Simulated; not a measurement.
# SrCd: strain energy, fitted

SrCd, Pm-3m, a = 4.072 Å. The structure is a COD entry; whether it is the stable form wasn't checked. The program: PBE, PAW, 420 eV, Γ-centred 10×10×10 mesh on 2 atoms, Gaussian smearing 0.10 eV; no spin polarisation. Series: biaxial strain in the a-b plane, c and atoms relaxed; x is the strain in per cent. y is the free energy over the unstrained cell, V0 = 33.763 Å³/atom.

```tsv
x (%)	y (meV/atom)
-6.0	?
-4.0	16.36
-2.0	4.22
0.0	0.00
2.0	3.70
4.0	14.81
6.0	32.64
```

Task: Fit y = c2 x² + c3 x³ to the other rows, turn c2 into a modulus, and predict the missing energy.

Result: Least squares on the rows shown. y = 0.97664 x² − 0.011778 x³. In eV per unit strain² c2 is 9.766; M is the biaxial modulus (E = M V0 ε²): 9.766 × 160.2 / (33.763) = 46 GPa. The unstrained cell keeps some stress along the strain, worth a slope of -0.12 meV/atom per %, which the form leaves out. At x = -6.0 the fit asked for gives 37.70 meV/atom. The run gave 34.52 meV/atom, so the fit is 3.18 meV/atom too high, 9.2 % of the span of the series, against an rms of 0.11 meV/atom on the fitted rows. The row lies outside the fitted range. With a term in x⁴ added, a fit to the same known rows predicts 37.90 meV/atom, no real gain.

Wall times with 2 atoms in the input, where recorded: PBE single point, 2.7 s; PBE cell relaxation (6 runs), 15 to 30 s each. They ran on one thread (processor not recorded). This isn't a like-for-like benchmark. The program was a development build.
